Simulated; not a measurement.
ScCu under changes of volume

One of the cells (17.259 Å³/atom); the others are scaled copies at fixed shape and fractional positions:

```
Cu Sc
1.0
     3.25600    0.00000    0.00000
     0.00000    3.25600    0.00000
     0.00000    0.00000    3.25600
Cu Sc
1 1
Cartesian
  0.0000 0.0000 0.0000
  1.6280 1.6280 1.6280
```

```yaml
Program: an electronic-structure code
Functional: PBE
Potentials_or_basis: built-in PAW
Cutoff: "420 eV (not typed: the program's choice for these potentials)"
k_mesh: 8 × 8 × 8
Occupations: fermi-dirac, width 0.05 eV
Spin: no spin polarisation
```

| volume (Å³/atom) | energy over the lowest point (meV/atom) | pressure (GPa) |
| --- | --- | --- |
| 16.224 | 20.35 | 6.5 |
| 16.569 | 8.99 | 4.1 |
| 16.914 | 2.35 | 2.1 |
| 17.259 | 0.00 | 0.2 |
| 17.604 | ? | ? |
| 17.950 | 6.52 | -3.1 |
| 18.295 | 14.65 | -4.5 |

Problem. What does the run at 17.604 Å³/atom give?

Solution. Energy over the lowest point 1.52 meV/atom; pressure -1.5 GPa.

Worked out: A Birch-Murnaghan fit of order 3 (a polynomial in V^(-2/3)) to the other rows has its minimum at 17.29 Å³/atom with B0 = V·E''(V) = 89 GPa and B' = 4.2. It gives 1.51 meV/atom at 17.604 Å³/atom, against the run's 1.52, and -dE/dV = -1.5 GPa, against -1.5.

Energies are extrapolated to zero smearing.

Time and hardware: 7 timed runs behind this (PBE single point; inputs of 2 atoms) took 0.64 to 0.87 s of wall time each (median 0.65 s), on 2 threads of Arm Neoverse V2. Launch command: `dft run input.yaml --threads 2 --pin off --max-ram 5120MiB --backend cpu --events-out ev --progress --plain --runs-dir out`. The hosts were shared with other jobs. The program was a development build.
